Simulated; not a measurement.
## KPO3: 41K nuclear quadrupole resonance

Cell: a Materials Project structure (computed, not necessarily an observed phase), atoms as given.

```cif
data_KPO3
_symmetry_space_group_name_H-M 'Pnma'
_symmetry_Int_Tables_number 62
_cell_length_a 4.4453
_cell_length_b 5.8168
_cell_length_c 12.4259
_cell_angle_alpha 90.000
_cell_angle_beta 90.000
_cell_angle_gamma 90.000
loop_
_atom_site_label
_atom_site_type_symbol
_atom_site_symmetry_multiplicity
_atom_site_Wyckoff_symbol
_atom_site_fract_x
_atom_site_fract_y
_atom_site_fract_z
K K 4 c 0.2320 0.7500 0.5925
P P 4 c 0.6805 0.2500 0.6725
O9 O 4 c 0.3338 0.2500 0.7101
O13 O 8 d 0.2601 0.5297 0.3839
```

One atom of each set is listed.

The numbers come from a DFT calculation (r2SCAN, plane waves and PAW, scalar-relativistic, 500 eV cutoff, Γ-centred 6×4×2 k-points, Fermi–Dirac smearing 0.02 eV).

41K: I = 3/2, Q = 73.40 mb (year-2017 value). Static lattice, zero field.

(1) Predict the zero-field 41K lines of each site.

(2) And for ³⁹K (I = 3/2, Q = 60.30 mb) on K?

## Answers

(1) For I = 3/2 there is one line, ν = (|C_Q|/2)(1 + η²/3)^½.

```csv
site,atoms,V_zz (10²¹ V/m²),C_Q (MHz),η,line frequencies (MHz)
K,4,2.27,4.03,0.88,2.26
```

(2) C_Q scales with Q to 3.31 MHz, with lines at 1.86 MHz.

Hardware: 1 thread of Intel Xeon 6975P-C (Granite Rapids) (x86_64; 4 cores open to the job, memory cap 2.5 GiB, no GPU), a shared host with a load of 0.5 a core. Wall time 62 s, CPU time 62 s, peak memory 1.5 GiB.
